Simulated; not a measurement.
Co under changes of volume

One of the cells (10.640 Å³/atom); the others are scaled copies at fixed shape and fractional positions:

```
CELL_PARAMETERS angstrom
2.47200 0.00000 0.00000
-1.23600 2.14081 0.00000
0.00000 0.00000 4.02114
ATOMIC_POSITIONS crystal
Co 0.66667 0.33333 0.75000
Co 0.33333 0.66667 0.25000
```

| Quantity | Value |
| --- | --- |
| Program | unnamed code |
| Functional | r2SCAN |
| Potentials or basis | all-electron LAPW, scalar-relativistic |
| Cutoff | 315 eV (chosen from the basis error) |
| Basis error allowed | 0.001 eV/atom |
| k mesh | 12 × 12 × 7 |
| Occupations | fermi-dirac, width 0.05 eV |
| Spin | collinear spin, ferromagnetic start |
| Starting moments | [2.0, 2.0] μB |

```tsv
volume (Å³/atom)	energy over the lowest point (meV/atom)	pressure (GPa)	moment (μB per cell)
10.002	?	?	?
10.215	14.04	10.3	3.48
10.427	3.78	5.1	3.53
10.640	0.00	0.3	3.56
10.853	2.51	-4.2	3.58
11.066	10.84	-8.3	3.59
11.279	24.35	-11.9	3.59
```

Question: What does the run at 10.002 Å³/atom give?

Answer: Energy over the lowest point 31.50 meV/atom; pressure 16.2 GPa; moment 3.43 μB per cell.

Worked out: A Birch-Murnaghan fit of order 3 (a polynomial in V^(-2/3)) to the other rows has its minimum at 10.66 Å³/atom with B0 = V·E''(V) = 232 GPa (rough, since the energies scatter) at fixed shape and positions, which overstates the stiffness. It gives 31.62 meV/atom at 10.002 Å³/atom, against the run's 31.50, and -dE/dV = 16.1 GPa, against 16.2. A parabola through the other rows of the moment, of slope 0.295 μB per Å³/atom there, extrapolates to 3.42 μB, against the run's 3.43.

Energies are extrapolated to zero smearing.

Timing: 7 timed runs behind this (r2SCAN single point; inputs of 2 atoms) took 39 to 96 s of wall time each (median 49 s), on 2 threads of AMD EPYC 7R43 (Zen 3). Launch command: `dft run input.yaml --threads 2 --pin off --max-ram 6144MiB --backend cpu --events-out ev --progress --plain --runs-dir out`. The hosts were shared, so the times are rough. The program was a development build.
